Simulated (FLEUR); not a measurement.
Crystal: CsH.

```
Cs H
1.0
     0.00000    3.18800    3.18800
     3.18800    0.00000    3.18800
     3.18800    3.18800    0.00000
Cs H
1 1
Direct
  0.00000 0.00000 0.00000
  0.50000 0.50000 0.50000
```

Base run:

| Quantity | Value |
| --- | --- |
| Program | FLEUR MaX-R8.1 (later development tree) |
| Functional | PBEsol |
| Potentials or basis | all-electron |
| Basis | FLAPW |
| Kmax | 4.1 1/bohr |
| k mesh | 7 × 7 × 7 |
| Occupations | fermi-dirac, width 0.05 eV |
| Spin | no spin polarisation |

Its results: band gap on the k mesh 2.41 eV, direct.

**Question.** After a change of settings the same cell gave: band gap on the k mesh 2.93 eV, direct. Which change was it?
A. muffin-tin radii from Cs 2.66, H 2.66 bohr to Cs 2.66, H 2.08 bohr
B. functional from PBEsol to r2SCAN
C. functional from PBEsol to LDA

**Answer.** B.

r2SCAN gives the wider gap, since meta-GGAs in the generalised Kohn-Sham scheme recover part of the derivative discontinuity.

Caveats: spin-orbit coupling is left out, which moves the levels of the heavy elements; the mesh misses the band edges, which the band path finds closer together; the meta-GGA is that of a development version, with a GGA for the radial functions and cores and without core tails (some runs).

Not every run made on this cell is shown here.

Wall time of the runs with 2 atoms in the input: PBEsol band structure, 53 s; LDA band structure, 53 s; PBEsol single point, 59 s; r2SCAN band structure, 98 s. They ran on one thread of various AMD EPYC and Arm Neoverse processors. Each time covers all that its run computed. The hosts were shared with other jobs, which can slow a run.
